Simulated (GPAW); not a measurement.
Crystal: AlN.

```
Al N
1.0
     3.11300    0.00000    0.00000
    -1.55650    2.69594    0.00000
     0.00000    0.00000    4.98100
Al N
2 2
Cartesian
  1.5565 0.8986 2.4905
  0.0000 1.7973 0.0000
  1.5565 0.8986 4.3833
  0.0000 1.7973 1.8928
```

- Program: GPAW 26.7.0
- Task: relaxation of cell and atoms
- Functional: revTPSS
- Potentials or basis: GPAW PAW data sets (gpaw-data 1.2.1)
- Cutoff: 800 eV
- Basis: pw
- k mesh: 7 × 7 × 4
- Occupations: fermi-dirac, width 0.05 eV
- Spin: no spin polarisation

At the start: pressure 3.1 GPa; volume 10.45 Å³/atom.

Q: How do energy, volume and symmetry change on relaxing?

A: Over 6 steps the energy falls by 2.5 meV/atom and the volume is 10.61 Å³/atom (+1.5 %); space group P6_3mc (No. 186, to 0.05 Å).

Step by step:
```tsv
step	energy change (eV)	largest force (eV/Å)	pressure (GPa)	volume (Å³)
1	0.0000	0.1313	3.14	41.80
2	-0.0029	0.0743	2.66	41.89
3	-0.0081	0.0597	1.01	42.22
4	-0.0090	0.0585	0.58	42.31
5	-0.0099	0.0239	-0.01	42.44
6	-0.0100	0.0059	-0.04	42.45
```

Final structure:
```
CELL_PARAMETERS angstrom
3.12776 0.00000 0.00000
-1.56388 2.70872 0.00000
0.00000 0.00000 5.00993
ATOMIC_POSITIONS crystal
Al 0.66667 0.33333 0.49913
Al 0.33333 0.66667 0.99913
N 0.66667 0.33333 0.88088
N 0.33333 0.66667 0.38089
```

Caveat: the real-space grid changes only in steps as the cell moves; the PAW data sets were made with another functional, which shifts forces and pressure a little.

Run time: the revTPSS cell relaxation behind this (4 atoms in its input) took 8.1 min on one thread of Arm Neoverse V2. The host was shared, so the time is rough.
